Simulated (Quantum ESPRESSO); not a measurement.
The system is Te2Pd (Merenskyite).

```
Te Pd
1.0
     4.03650    0.00000    0.00000
    -2.01825    3.49571    0.00000
     0.00000    0.00000    5.12620
Te Pd
2 1
Cartesian
  2.0183 1.1652 3.8446
  0.0000 2.3305 1.2815
  0.0000 0.0000 0.0000
```

| Quantity | Value |
| --- | --- |
| Program | Quantum ESPRESSO 7.5 |
| Task | phonons |
| Functional | LDA |
| Potentials or basis | JTH 2.0 LDA |
| Cutoff | 490 eV |
| Density cutoff | 2939 eV |
| k mesh | 8 × 8 × 5 |
| Occupations | cold, width 0.272 eV |
| Spin | no spin polarisation |
| Form of the LDA correlation | PW92 |
| Mixing beta | 0.5 |
| Most SCF iterations | 120 |
| SCF threshold | 6e-10 Ry |

The cell and the atoms were relaxed first, to 23.45 Å³/atom (a = 4.019 Å, b = 4.019 Å, c = 5.031 Å, α = 90.00°, β = 90.00°, γ = 120.00°), and the response was taken there.

**Question.** What is the highest optical frequency at the zone centre?

**Answer.** 194 cm⁻¹, a mode of symmetry Eu (IR).

Optical modes at Γ, degenerate ones joined:
```
cm⁻¹  components  symmetry  active in
  84           2        Eg      Raman
 140           1       A1g      Raman
 179           1       A2u         IR
 194           2        Eu         IR
```

Caveat: the mesh is thin for the phonons of a metal; the cutoff is low for these files, which shifts pressure and relaxed volume; the layers were relaxed without a dispersion term, so their spacing and the soft interlayer modes are unreliable.

Cost: the LDA phonon run behind this needed 22 min (wall time) on one thread of Arm Neoverse V2. The host was shared with other jobs, which can slow a run.
